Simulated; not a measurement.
## MoPt: single point with PBE

MoPt:

```
CELL_PARAMETERS angstrom
2.82147 0.00000 0.00000
-1.41074 2.44347 0.00000
0.00000 0.00000 4.52709
ATOMIC_POSITIONS crystal
Pt 0.33333 0.66667 0.50000
Mo 0.66667 0.33333 0.00000
```

The cell comes from a database or a generator and needn't be the stable form of this composition.

```json
{
  "Program": "unnamed code",
  "Task": "single point",
  "Functional": "PBE",
  "Potentials or basis": "built-in PAW",
  "Cutoff": "420 eV (not typed: the program's choice for these potentials)",
  "k mesh": "11 × 11 × 6",
  "Occupations": "gaussian, width 0.018 eV",
  "Spin": "no spin polarisation"
}
```

```json
{"Pressure": "-1.9 GPa", "Band gap on the k mesh": "none (metal or under the smearing width)"}
```

Stress tensor (GPa, compression positive):
```
-2.34  0.00  0.00
 0.00 -2.34  0.00
 0.00  0.00 -1.04
```

Levels at points of the mesh, in eV from the Fermi level:
| k point | band 14 | band 15 | band 16 | band 17 | band 18 | band 19 |
| --- | --- | --- | --- | --- | --- | --- |
| (0.00, 0.00, 0.00) | -2.39 | -2.39 | -0.73 | -0.73 | 0.27 | 2.05 |
| (0.00, 0.00, -0.50) | -2.68 | -2.68 | -2.09 | 0.04 | 0.04 | 1.97 |

It took 3 s on 2 threads of Intel(R) Xeon(R) Processor @ 2.50GHz (Skylake/Cascade Lake), with other jobs on the host, peak memory 0.36 GiB.

Spin-orbit coupling is left out, which matters for the levels of Pt.
